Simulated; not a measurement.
A surface is cut from this relaxed crystal of La2Sb:

```cif
data_structure
_symmetry_space_group_name_H-M 'I4/mmm'
_symmetry_Int_Tables_number 139
_cell_length_a 4.6539
_cell_length_b 4.6539
_cell_length_c 18.3134
_cell_angle_alpha 90.000
_cell_angle_beta 90.000
_cell_angle_gamma 90.000
_cell_volume 396.64
loop_
_atom_site_label
_atom_site_type_symbol
_atom_site_symmetry_multiplicity
_atom_site_Wyckoff_symbol
_atom_site_fract_x
_atom_site_fract_y
_atom_site_fract_z
_atom_site_occupancy
La1 La 4 c 0.00000 0.50000 0.00000 1
La2 La 4 e 0.00000 0.00000 0.32096 1
Sb1 Sb 4 e 0.00000 0.00000 0.13816 1
```

Miller indices refer to the conventional cell of I4/mmm (No. 139), a = 4.654 Å, b = 4.654 Å, c = 18.313 Å, α = 90.00°, β = 90.00°, γ = 90.00°.

The (001) slab of 10 planes, 15.7 Å thick with 15 Å of vacuum as cut; outer planes La (top) and La (bottom).

Theory: DFT r2SCAN, scalar-relativistic, plane waves, PAW. Settings: cutoff 500 eV, Γ-centred mesh 8×8×1 on the computed 12-atom cell, Gaussian smearing of 0.10 eV; no spin polarisation. The cell repeats along c with a dipole correction in the vacuum.

With the atoms at the bulk's places:

```
Surface energy (mean of both faces) : 0.65 J/m²
Work function                       : 2.28 eV
```

Q: What changes when all atoms relax?

A: The energy falls by 0.034 J/m² a face, and the largest move is 0.16 Å.

```yaml
Surface_energy_mean_of_both_faces: 0.62 J/m²
Work_function: 2.34 eV
```

```csv
plane (bottom to top),atoms,"spacing to next, bulk (Å)",relaxed (Å),change (%)
1,La,0.749,0.592,-21.0
2,Sb,2.530,2.511,-0.7
3,La2,2.530,2.553,+0.9
4,Sb,0.749,0.740,-1.1
5,La,2.599,2.592,-0.3
6,La,0.749,0.740,-1.1
7,Sb,2.530,2.553,+0.9
8,La2,2.530,2.511,-0.7
9,Sb,0.749,0.592,-21.0
10,La,,,
```

Slabs this thin can still miss converged surface energies by a few hundredths of a J/m² and work functions by about a tenth of an eV. Other terminations of this plane can be more stable.

Spin-orbit coupling is left out, which matters for the bands of heavy elements. The electron density reaches far into the vacuum, where a semilocal potential decays too fast, so work functions are less certain.

Worked out: the slab's 12 atoms lie 1.678 eV above the same atoms in the bulk. Shared over two faces of 21.66 Å² this is 38.7 meV/Å², and 1 eV/Å² is 16.02 J/m², which gives 0.62 J/m².

Relaxation is almost entirely a flattening of the outermost La–Sb double layer, whose spacing shrinks by 21.0 %, while no other spacing changes by more than 1.1 %. The cut removes the Sb neighbour directly above each surface La, which then sinks towards the four Sb atoms that remain. Because those bonds run nearly parallel to the surface, the large percentage means only a slight bond shortening, in keeping with the modest energy gain.

The low surface energy probably reflects a cut that severs few La–Sb contacts and otherwise parts weak, diffuse La–La bonding, fed by the electrons left over once Sb has filled its p shell. Electropositive La outside Sb also gives a surface dipole that favours a low work function. Moving La inward weakens this dipole, consistent with the small rise from 2.28 to 2.34 eV; that the rise is so small suggests that the metallic electrons screen most of the displacement. Reconstructions that enlarge the surface cell remain untested.

Wall-clock times, where recorded: r2SCAN single point (2 runs, 6 to 12 atoms), 35 to 94 s each; r2SCAN cell relaxation (6 atoms), 4.6 min; r2SCAN relaxation (12 atoms), 6 min. They ran on 4 threads of Arm Neoverse V1. Launch command: `dft run input.yaml --threads 4 --pin off --max-ram 10240MiB --backend cpu --events-out ev --progress --plain --runs-dir out`. The times give a sense of scale, and aren't a controlled comparison. The hosts were shared, so the times are rough. The program was a development build.
